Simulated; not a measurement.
**How much do the gradients of Ca2ThSi8O20 depend on the method?**

Cell: a structure deposited in the COD, ions relaxed with PBE at fixed cell.

Space group I422 (No. 97); a = 7.4830, c = 14.8930 Å.

| site | Wyckoff | site symmetry | x | y | z |
| --- | --- | --- | --- | --- | --- |
| Ca | 4c | 222. | 0.5000 | 0.0000 | 0.0000 |
| Th | 2a | 422 | 0.0000 | 0.0000 | 0.0000 |
| Si | 16k | 1 | 0.3319 | 0.2520 | 0.1461 |
| O12 | 8j | ..2 | 0.7952 | 0.2952 | 0.2500 |
| O16 | 16k | 1 | 0.2562 | 0.1024 | 0.0804 |
| O24 | 16k | 1 | 0.2526 | 0.4516 | 0.1239 |

One atom of each set is listed; the run and its k-mesh use a cell of 31 atoms with edges of 9.13, 9.13, 9.13 Å.

First run. All values are calculated (DFT, PBE, plane waves and PAW, scalar-relativistic, 420 eV cutoff, Γ-centred 4×4×4 k-points, Fermi–Dirac smearing 0.02 eV), not measured.

| site | V_zz (10²¹ V/m²) | η |
| --- | --- | --- |
| Ca | -5.34 | 0.74 |
| Th | 48.0 | 0.00 |
| Si | -2.94 | 0.50 |
| O12 | 10.12 | 0.03 |
| O16 | 5.16 | 0.23 |
| O24 | 8.89 | 0.40 |

Second run. The same atoms and settings, except that the functional is r2SCAN and the cutoff is 500 eV.

Problem. Given the first result, estimate the second.

Solution. 

```json
{"site": "Ca", "V_zz": "-5.54", "η": "0.72", "change of V_zz": "-0.20"}
{"site": "Th", "V_zz": "49.3", "η": "0.00", "change of V_zz": "+1.32"}
{"site": "Si", "V_zz": "-2.99", "η": "0.49", "change of V_zz": "-0.05"}
{"site": "O12", "V_zz": "9.97", "η": "0.02", "change of V_zz": "-0.15"}
{"site": "O16", "V_zz": "5.05", "η": "0.19", "change of V_zz": "-0.11"}
{"site": "O24", "V_zz": "8.77", "η": "0.39", "change of V_zz": "-0.12"}
```

The largest change of V_zz is on Th, from 48.0 to 49.3. In per cent, |V_zz| changes by +4 on Ca, +3 on Th, +2 on Si, -2 to -1 on O (all sites that start above 0.5).

Spin–orbit coupling is left out, which shifts gradients on Th by tens of per cent.
For the first run: At this cell the principal stresses reach 5 GPa in size with PBE, which can matter for small gradients.
For the second run: The largest force is 0.5 eV/Å, so the atoms aren't at the calculated equilibrium and relaxing them would move these values.

Of two timed runs behind this (inputs of 31 atoms), the shorter needed 1.9 min of wall time and the longer 2.3 min, on one thread of Intel Xeon 6975P-C (Granite Rapids). Launch command: `dft run input.yaml --threads 1 --pin off --max-ram 3072MiB --backend cpu --events-out ev --progress --plain --runs-dir out`. The hosts were shared, and the program was a development build.
